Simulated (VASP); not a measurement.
Sr3SnO: relaxation of cell and atoms with AM05

Sr3SnO:

```xyz
5
Lattice="5.1200 0.0000 0.0000 0.0000 5.1200 0.0000 0.0000 0.0000 5.1200" Properties=species:S:1:pos:R:3 pbc="T T T"
Sn    0.0000    0.0000    0.0000
Sr    2.5600    2.5600    0.0000
Sr    2.5600    0.0000    2.5600
Sr    0.0000    2.5600    2.5600
O     2.5600    2.5600    2.5600
```

```yaml
Program: VASP 6.6.1
Task: relaxation of cell and atoms
Functional: AM05
Potentials_or_basis: VASP PAW PBE potentials, release 64 (Sn_d, Sr_sv, O)
Cutoff: 600 eV
k_mesh: 5 × 5 × 5
Occupations: fermi-dirac, width 0.05 eV
Spin: no spin polarisation
Further_INCAR_settings: ALGO = Fast; EDIFF = 1e-06; IBRION = 2; EDIFFG = -0.01; NSW = 60; ISIF = 3
```

```json
{"Relaxed volume": "26.76 Å³/atom", "Relaxed cell": "a = 5.115 Å, b = 5.115 Å, c = 5.115 Å, α = 90.00°, β = 90.00°, γ = 90.00°", "Space group after relaxing (to 0.05 Å)": "Pm-3m (No. 221)", "Energy gained by relaxing": "0.1 meV/atom", "Ionic steps": "2", "Pressure after relaxing": "0.0 GPa", "Band gap on the k mesh": "none (metal or under the smearing width)"}
```

Step by step:
| step | energy change (eV) | largest force (eV/Å) | pressure (GPa) | volume (Å³) |
| --- | --- | --- | --- | --- |
| 1 | 0.0000 | 0.0000 | -0.13 | 134.22 |
| 2 | -0.0004 | 0.0000 | 0.03 | 133.79 |

Final structure:
```
CELL_PARAMETERS angstrom
5.11451 0.00000 0.00000
0.00000 5.11451 0.00000
0.00000 0.00000 5.11451
ATOMIC_POSITIONS crystal
Sn 0.00000 0.00000 0.00000
Sr 0.50000 0.50000 0.00000
Sr 0.50000 0.00000 0.50000
Sr 0.00000 0.50000 0.50000
O 0.50000 0.50000 0.50000
```

Levels at points of the mesh, in eV from the Fermi level:
| k point | band 23 | band 24 | band 25 | band 26 | band 27 | band 28 |
| --- | --- | --- | --- | --- | --- | --- |
| (0.00, 0.00, 0.00) | -0.22 | -0.22 | 0.09 | 0.09 | 0.09 | 0.55 |

Wall time 11 min on 1 thread of AMD EPYC 7571, with other jobs on the host, peak memory 0.27 GiB.

Caveat: the PAW data sets were made with another functional, which shifts forces and pressure a little.
